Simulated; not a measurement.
# ZrH: the cost of one run

Program: an electronic-structure code. Level of theory: DFT PBEsol, scalar-relativistic, plane waves, PAW. These are calculated values, not measurements.

2 further runs of the same task are left out: 2 set aside as unsound or not needed.

**1. The system as given**

It takes space group P4_2/mmc (No. 131, tetragonal). Conventional cell: a = 3.190 Å, b = 3.190 Å, c = 4.991 Å, α = 90.00°, β = 90.00°, γ = 90.00°. Around Zr (site symmetry mmm) lie 4 H at 2.03 Å. Around H (site symmetry -4m2) lie 4 Zr at 2.03 Å.

Structure file:

```cif
data_structure
_symmetry_space_group_name_H-M 'P 1'
_symmetry_Int_Tables_number 1
_cell_length_a 3.1903
_cell_length_b 3.1903
_cell_length_c 4.9905
_cell_angle_alpha 90.000
_cell_angle_beta 90.000
_cell_angle_gamma 90.000
_cell_volume 50.79
loop_
_atom_site_label
_atom_site_type_symbol
_atom_site_fract_x
_atom_site_fract_y
_atom_site_fract_z
_atom_site_occupancy
Zr1 Zr 0.00000 0.50000 0.00000 1
Zr2 Zr 0.50000 0.00000 0.50000 1
H1 H 0.00000 0.00000 0.75000 1
H2 H 0.00000 0.00000 0.25000 1
```

This cell was relaxed beforehand with the same method: volume 12.70 Å³/atom, gap on the mesh none (metal).

**2. The unstrained reference**

input.yaml

```yaml
crystal:
  lattice:
    - [3.1902763251, 0.0, 0.0]
    - [0.0, 3.1902763251, 0.0]
    - [0.0, 0.0, 4.990507282]
  atoms:
    - { symbol: Zr, position: [0.0, 0.5, 0.0] }
    - { symbol: Zr, position: [0.5, 0.0, 0.5] }
    - { symbol: H, position: [0.0, 0.0, 0.75] }
    - { symbol: H, position: [0.0, 0.0, 0.25] }
basis:
  ecutwfc: 420
kpoints:
  mp_grid: { grid: [16, 16, 10] }
hamiltonian:
  xc: pbesol
scf:
  occupations: { method: gaussian, width: 0.1 }
output:
  forces: true
  stress: true
  eigenvalues: true
```

Started as:

```sh
$ dft run input.yaml --threads 1 --pin off --max-ram 2560MiB --backend cpu --events-out ev --progress --plain --runs-dir out
```

What time and memory should one allow on 1 thread of Arm Neoverse V1, shared host?

About 11 s, with a peak of 0.46 GiB.
